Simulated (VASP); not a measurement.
## CrBr2 under changes of volume

One of the cells (30.148 Å³/atom); the others are scaled copies at fixed shape and fractional positions:

```xyz
3
Lattice="3.7695 -1.8432 0.0000 3.7695 1.8432 0.0000 -0.7317 0.0000 6.5088" Properties=species:S:1:pos:R:3 pbc="T T T"
Br    2.1095    0.0000    4.9907
Br    4.6978    0.0000    1.5180
Cr    0.0000    0.0000    0.0000
```

The cell is a database's computed one.

| Item | Value |
| --- | --- |
| Program | VASP 6.6.1 |
| Functional | PBEsol |
| Potentials or basis | VASP PAW PBE potentials, release 64 (Br, Cr_pv) |
| Cutoff | 520 eV |
| k mesh | 8 × 8 × 4 |
| Occupations | fermi-dirac, width 0.05 eV |
| Spin | collinear spin, ferromagnetic start |
| Starting moments | [0.0, 0.0, 3.0] μB |

| volume (Å³/atom) | energy over the lowest point (meV/atom) | pressure (GPa) | largest force (eV/Å) |
| --- | --- | --- | --- |
| 27.783 | 0.00 | 0.0 | 0.075 |
| 28.374 | 1.67 | -0.9 | 0.114 |
| 28.966 | 6.34 | -1.7 | 0.253 |
| 30.148 | 23.33 | -2.9 | 0.506 |
| 30.739 | 35.10 | -3.5 | 0.618 |
| 31.330 | ? | ? | ? |

Task: What does the run at 31.330 Å³/atom give?

Result: Energy over the lowest point 48.71 meV/atom; pressure -3.9 GPa; largest force 0.721 eV/Å.

Worked out: A Birch-Murnaghan fit of order 3 (a polynomial in V^(-2/3)) to the other rows has its minimum at 27.77 Å³/atom, just outside them, with B0 = V·E''(V) = 43 GPa and B' = 4.6 at fixed shape and positions, which overstates the stiffness. It gives 48.73 meV/atom at 31.330 Å³/atom, against the run's 48.71, and -dE/dV = -3.9 GPa, against -3.9.

Energies are extrapolated to zero smearing.

Caveats: the PAW data sets were made with another functional, which shifts forces and pressure a little; this functional lacks dispersion, which binds the layers, so the pressure and a relaxed spacing across them are unreliable.

Time and hardware: 6 timed runs behind this (PBEsol equation of state; inputs of 3 atoms) needed 4.1 to 4.6 min of wall time each (median 4.4 min), on one MPI rank of Intel Xeon Platinum 8488C (Sapphire Rapids). Launch command: `mpirun -np 1 vasp_std > vasp.out`. The hosts were shared with other jobs.
